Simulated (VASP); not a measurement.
# PtS (P4_2/mmc) in VASP: notebook

The runs below take PtS through single point, with PBEsol.

Program: VASP 6.6.1. These are calculated values, not measurements. Logs are shortened: lines on timing, memory, paths and dates and some standing lists are left out, and cuts for length are marked.

**1. Starting point**

The structure is tetragonal, space group P4_2/mmc (No. 131). The conventional cell has a = 3.494 Å, b = 3.494 Å, c = 6.116 Å, α = 90.00°, β = 90.00°, γ = 90.00°. Pt (site symmetry mmm) is surrounded by 4 S at 2.32 Å. S (site symmetry -4m2) is surrounded by 4 Pt at 2.32 Å.

The cell comes from a database or a generator and needn't be the stable form of this composition.

**2. Single point, PBEsol**

INCAR reads:

```
PREC = Accurate
ENCUT = 450
EDIFF = 1E-6
ISMEAR = 0
SIGMA = 0.05
LREAL = F
LASPH = T
NELM = 100
ALGO = Normal
ISIF = 2
LWAVE = F
LCHARG = F
GGA = PS
NBANDS = 24
ADDGRID = F
```

KPOINTS reads:

```
Automatic mesh
0
Gamma
  2 2 2
```

POSCAR reads:

```
PtS
1.0
    3.4944617300      0.0000000000      0.0000000000
    0.0000000000      3.4944617300      0.0000000000
    0.0000000000      0.0000000000      6.1162938900
Pt S
2 2
Direct
    0.0000000000      0.5000000000      0.0000000000
    0.5000000000      0.0000000000      0.5000000000
    0.0000000000      0.0000000000      0.2500000000
    0.0000000000      0.0000000000      0.7500000000
```

Potentials or basis: VASP PAW PBE potentials, release 64 (Pt, S).

Launch:

```
$ cat potpaw_PBE.64/Pt/POTCAR potpaw_PBE.64/S/POTCAR > POTCAR
$ mpirun -np 1 vasp_std > vasp.out
```

OUTCAR:

```text
PREC = Accurate
   ENCUT = 450
   EDIFF = 1E-6
   ISMEAR = 0
   LREAL = F
   LASPH = T
   NELM = 100
   ISIF = 2
   GGA = PS

 Found      6 irreducible k-points:

 Following reciprocal coordinates:
            Coordinates               Weight
  0.000000  0.000000  0.000000      1.000000
  0.500000  0.000000  0.000000      2.000000
  0.500000  0.500000  0.000000      1.000000
  0.000000  0.000000  0.500000      1.000000
  0.500000  0.000000  0.500000      2.000000
  0.500000  0.500000  0.500000      1.000000
   k-points           NKPTS =      6   k-points in BZ     NKDIM =      6   number of bands    NBANDS=     24
   number of dos      NEDOS =    301   number of ions     NIONS =      4
   total plane-waves  NPLWV =  24192
   dimension x,y,z NGX =    24 NGY =   24 NGZ =   42
   dimension x,y,z NGXF=    48 NGYF=   48 NGZF=   84
   ions per type =               2   2
   NGX,Y,Z   is equivalent  to a cutoff of  11.42, 11.42, 11.42 a.u.
   NGXF,Y,Z  is equivalent  to a cutoff of  22.84, 22.84, 22.83 a.u.
 SYSTEM =  unknown system
   PREC   = accura    normal or accurate (medium, high low for compatibility)
   ISTART =      0    job   : 0-new  1-cont  2-samecut
   ICHARG =      2    charge: 1-file 2-atom 10-const
   ISPIN  =      1    spin polarized calculation?
   LNONCOLLINEAR =      F non collinear calculations
   LSORBIT =      F    spin-orbit coupling
   LASPH  =      T    aspherical Exc in radial PAW
   ENCUT  =  450.0 eV  33.07 Ry    5.75 a.u.   6.04  6.04 10.58*2*pi/ulx,y,z
   NELM   =    100;   NELMIN=  2; NELMDL= -5     # of ELM steps
   EDIFF  = 0.1E-05   stopping-criterion for ELM
   LREAL  =      F    real-space projection
   EDIFFG = 0.1E-04   stopping-criterion for IOM
   NSW    =      0    number of steps for IOM
   IBRION =     -1    ionic relax: 0-MD 1-quasi-New 2-CG
   NFREE  =      0    steps in history (QN), initial steepest desc. (CG)
   ISIF   =      2    stress and relaxation
   ISYM   =      2    0-nonsym 1-usesym 2-fastsym
   POTIM  = 0.5000    time-step for ionic-motion
   TEBEG  =    0.0;   TEEND  =   0.0 temperature during run
   PSTRESS=    0.0 pullay stress
   NELECT =      32.0000    total number of electrons
   NUPDOWN=      -1.0000    fix difference up-down
   EMIN   =  10.00;   EMAX   =-10.00  energy-range for DOS
   EFERMI =   0.00;   METHOD = LEGACY
   ISMEAR =     0;   SIGMA  =   0.05  broadening in eV -4-tet -1-fermi 0-gaus
   EFERMI_NEDOS =   21; number of points for ismear=-14 and -15
   IALGO  =     38    algorithm
   IMIX   =      4    mixing-type and parameters
     AMIX     =   0.40;   BMIX     =  1.00
     AMIX_MAG =   1.60;   BMIX_MAG =  1.00
  volume/ion in A,a.u.               =      18.67       126.00
  Fermi-wavevector in a.u.,A,eV,Ry     =   1.234171  2.332244 20.724081  1.523177
  Thomas-Fermi vector in A             =   2.368871
   LORBIT       =      0    0 simple, 1 ext, 2 COOP (PROOUT), +10 PAW based schemes
   GGA     = PS    functional components
   LHFCALC =     F    Hartree Fock is set to
   AEXX    =    0.0000 exact exchange contribution
   IVDW    =     0    specifies the selected vdW correction
   LEPSILON=     F    determine dielectric tensor
   LRPA    =     F    only Hartree local field effects (RPA)
 non-spin polarized calculation
 Gauss-broadening in eV      SIGMA  =   0.05
  energy-cutoff  :      450.00
  volume of cell :       74.69
 maximum number of plane-waves:      1648
   NGX = 13   NGY = 13   NGZ = 21

 number of electron      31.9999991 magnetization

 Free energy of the ion-electron system (eV)
  ---------------------------------------------------
  ext. energy  EPLUGINS =         0.00000000
  ---------------------------------------------------
  free energy    TOTEN  =       -23.88704962 eV

  energy without entropy =      -23.88704927  energy(sigma->0) =      -23.88704944

 E-fermi :   6.9058     XC(G=0): -10.9906

 val. band max:        6.7431179864   @ k =   0.5000   0.5000   0.0000
 cond. band min:       7.0632555569   @ k =   0.5000   0.5000   0.0000
 fundamental gap:      0.3201375705
 Fermi energy:         6.9057767235

 k-point     1 :       0.0000    0.0000    0.0000
  band No.  band energies     occupation
      1      -8.7487      2.00000
      2      -6.5860      2.00000
      3      -2.1991      2.00000
      4       0.3938      2.00000
      5       0.3938      2.00000
      6       2.3776      2.00000
[... 16 lines left out ...]
     23      14.2191      0.00000
     24      14.2191      0.00000

 k-point     2 :       0.5000    0.0000    0.0000
  band No.  band energies     occupation
      1      -7.8684      2.00000
      2      -6.8096      2.00000
      3      -0.7379      2.00000
      4      -0.5301      2.00000
      5       0.6373      2.00000
      6       1.3830      2.00000
[... 16 lines left out ...]
     23      15.5293      0.00000
     24      16.0808      0.00000

 k-point     3 :       0.5000    0.5000    0.0000
  band No.  band energies     occupation
      1      -7.0018      2.00000
      2      -6.8575      2.00000
      3      -0.4166      2.00000
      4      -0.4166      2.00000
      5       0.5541      2.00000
      6       1.2399      2.00000
[... 16 lines left out ...]
     23      13.7628      0.00000
     24      15.9956      0.00000

 k-point     4 :       0.0000    0.0000    0.5000
  band No.  band energies     occupation
      1      -7.9172      2.00000
      2      -7.9172      2.00000
      3       0.3013      2.00000
      4       0.3013      2.00000
      5       0.4537      2.00000
      6       0.4537      2.00000
[... 16 lines left out ...]
     23      16.9452      0.00000
     24      16.9618      0.00000

 k-point     5 :       0.5000    0.0000    0.5000
  band No.  band energies     occupation
      1      -7.8757      2.00000
      2      -6.8010      2.00000
      3      -0.7739      2.00000
      4      -0.4806      2.00000
      5       0.4208      2.00000
      6       1.4659      2.00000
[... 16 lines left out ...]
     23      14.9823      0.00000
     24      15.2975      0.00000

 k-point     6 :       0.5000    0.5000    0.5000
  band No.  band energies     occupation
      1      -6.9324      2.00000
      2      -6.9324      2.00000
      3       0.2284      2.00000
      4       0.2284      2.00000
      5       0.8938      2.00000
      6       0.8938      2.00000
[... 16 lines left out ...]
     23      15.3687      0.00000
     24      15.3687      0.00000

------------------------ aborting loop because EDIFF is reached ----------------------------------------

  FORCE on cell =-STRESS in cart. coord.  units (eV):
  Direction    XX          YY          ZZ          XY          YZ          ZX
  --------------------------------------------------------------------------------------
  -------------------------------------------------------------------------------------
  Total        1.8953882      1.8953882     -4.1644107     -0.0000000      0.0000000      0.0000000
  in kB       40.6592936     40.6592936    -89.3336775     -0.0000000      0.0000000      0.0000000
  external PRESSURE =      -2.6716968 kB  Pullay stress =       0.0000000 kB

 VOLUME and BASIS-vectors are now :
 -----------------------------------------------------------------------------
  energy-cutoff  :      450.00
  volume of cell :       74.69
      direct lattice vectors                 reciprocal lattice vectors
     3.494461730  0.000000000  0.000000000     0.286167106  0.000000000  0.000000000
     0.000000000  3.494461730  0.000000000     0.000000000  0.286167106  0.000000000
     0.000000000  0.000000000  6.116293890     0.000000000  0.000000000  0.163497703

 POSITION                                       TOTAL-FORCE (eV/Angst)
 -----------------------------------------------------------------------------------
      0.00000      1.74723      0.00000        -0.000000     -0.000000      0.000000
      1.74723      0.00000      3.05815        -0.000000     -0.000000      0.000000
      0.00000      0.00000      1.52907         0.000000      0.000000      0.000000
      0.00000      0.00000      4.58722        -0.000000     -0.000000      0.000000
 -----------------------------------------------------------------------------------
    total drift:                                0.000000      0.000000     -0.000000

  FREE ENERGIE OF THE ION-ELECTRON SYSTEM (eV)
  ---------------------------------------------------
  free  energy   TOTEN  =       -23.8870496203 eV

  energy  without entropy=      -23.8870492682  energy(sigma->0) =      -23.88704944
```

Wall time 7.4 s (1 thread of Intel Xeon Platinum 8375C at 2.90GHz (Ice Lake), shared host); peak memory 0.16 GiB.

The run converged, but some of its settings lie outside the range that counts as converged, so its numbers aren't taken as properties of the crystal.

Results:

```
Free energy            : -23.8870 eV
Pressure               : -0.3 GPa
Band gap on the k mesh : 0.32 eV, direct
```

Caveat: the k mesh is coarse (spacing up to 0.90 Å⁻¹), so the values aren't converged; the PAW data sets were made with another functional, which shifts forces and pressure a little; spin-orbit coupling is left out, which moves the levels of the heavy elements.

**3. Single point, PBEsol**

INCAR, as its differences from that of step 2:

```diff
@@ -1,3 +1,3 @@
 PREC = Accurate
-ENCUT = 450
+ENCUT = 550
 EDIFF = 1E-6
```

KPOINTS is that of step 2.

POSCAR is that of step 2.

Potentials or basis: VASP PAW PBE potentials, release 64 (Pt, S).

Launch:

```
$ cat potpaw_PBE.64/Pt/POTCAR potpaw_PBE.64/S/POTCAR > POTCAR
$ mpirun -np 1 vasp_std > vasp.out
```

Wall time 11 s (1 thread of Intel Xeon Platinum 8375C at 2.90GHz (Ice Lake), shared host); peak memory 0.18 GiB.

These settings aren't checked as converged: the numbers below hold their error.

Results:

```
Free energy            : -23.8872 eV
Pressure               : -0.3 GPa
Band gap on the k mesh : 0.32 eV, direct
```

Caveat: the k mesh is coarse (spacing up to 0.90 Å⁻¹), so the values aren't converged; the PAW data sets were made with another functional, which shifts forces and pressure a little; spin-orbit coupling is left out, which moves the levels of the heavy elements.

**4. Single point, PBEsol**

INCAR, as its differences from that of step 3:

```diff
@@ -1,3 +1,3 @@
 PREC = Accurate
-ENCUT = 550
+ENCUT = 250
 EDIFF = 1E-6
```

KPOINTS reads:

```
Automatic mesh
0
Gamma
  4 4 2
```

POSCAR is that of step 3.

Launch:

```
$ cat potpaw_PBE.64/Pt/POTCAR potpaw_PBE.64/S/POTCAR > POTCAR
$ mpirun -np 1 vasp_std > vasp.out
```

It took 6.8 s on 1 thread of Intel Xeon Platinum 8375C at 2.90GHz (Ice Lake), shared host; peak memory 0.12 GiB.

The run converged, but a check on its numbers failed (symmetry, net force, bounds or a known fault of this set-up), so they aren't taken as properties of the crystal.

Caveat: the k mesh is coarse (spacing up to 0.51 Å⁻¹), so the values aren't converged; the cutoff lies under the usual one of these potentials, so the numbers hold a large basis-set error; the PAW data sets were made with another functional, which shifts forces and pressure a little; spin-orbit coupling is left out, which moves the levels of the heavy elements.

**5. Single point, PBEsol**

INCAR, as its differences from that of step 4:

```diff
@@ -1,3 +1,3 @@
 PREC = Accurate
-ENCUT = 250
+ENCUT = 700
 EDIFF = 1E-6
```

KPOINTS reads:

```
Automatic mesh
0
Gamma
  2 2 2
```

POSCAR is that of step 4.

Launch:

```
$ cat potpaw_PBE.64/Pt/POTCAR potpaw_PBE.64/S/POTCAR > POTCAR
$ mpirun -np 1 vasp_std > vasp.out
```

Run time: 15 s. Hardware: 1 thread of Intel Xeon Platinum 8375C at 2.90GHz (Ice Lake), shared host; peak memory 0.21 GiB.

The run converged, but some of its settings lie outside the range that counts as converged, so its numbers aren't taken as properties of the crystal.

Results:

```
Free energy            : -23.8882 eV
Pressure               : -0.2 GPa
Band gap on the k mesh : 0.32 eV, direct
```

Caveat: the k mesh is coarse (spacing up to 0.90 Å⁻¹), so the values aren't converged; the PAW data sets were made with another functional, which shifts forces and pressure a little; spin-orbit coupling is left out, which moves the levels of the heavy elements.

**6. For comparison**

An earlier run on the cell as given: functional PBE; potentials or basis VASP PAW PBE potentials, release 64 (Pt, S); cutoff 520 eV; k mesh 8 × 8 × 5; occupations fermi-dirac, width 0.05 eV; no spin polarisation.

- Pressure: 2.3 GPa
- Band gap on the k mesh: 0.40 eV, direct
